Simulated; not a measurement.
**Au and a variant**

Base: an entry of the Crystallography Open Database (COD), whose atoms a relaxation with PBE at fixed cell left in place.

```xyz
2
Lattice="2.9000 0.0000 0.0000 -1.4500 2.5115 0.0000 0.0000 0.0000 4.8800" Properties=species:S:1:pos:R:3 pbc="T T T"
Au    0.0000    1.6743    3.6600
Au    1.4500    0.8372    1.2200
```

Atoms are numbered from 1 in the order listed; like atoms form one site, named after its first atom.

Level of theory: DFT, PBE, plane waves and PAW, scalar-relativistic, 420 eV cutoff, Γ-centred 18×18×10 k-points, Fermi–Dirac smearing 0.05 eV.

(1) Variant: z stretched by 3 %, ions relaxed. What happens to the gradients (10²¹ V/m²)?

Results:

(1) 

| site | atoms | V_zz base | η base | V_zz variant | η variant |
| --- | --- | --- | --- | --- | --- |
| Au | 1, 2 | 1.14 | 0.00 | 2.11 | 0.00 |

The largest change of V_zz is on Au, from 1.14 to 2.11.

With no gap above 0.1 eV, as in a metal, the gradients can converge slowly in k. Spin–orbit coupling is left out, which by the program's warning shifts gradients at and beside heavy atoms such as Au by some per cent, and by up to a factor of two.

Timing: of two timed runs behind this (inputs of 2 atoms), the shorter took 12 s of wall time and the longer 13 s, on one thread of Arm Neoverse V1. Launch command: `dft run input.yaml --threads 1 --pin off --max-ram 3072MiB --backend cpu --events-out ev --progress --plain --runs-dir out`. The hosts were shared, and the program was a development build.
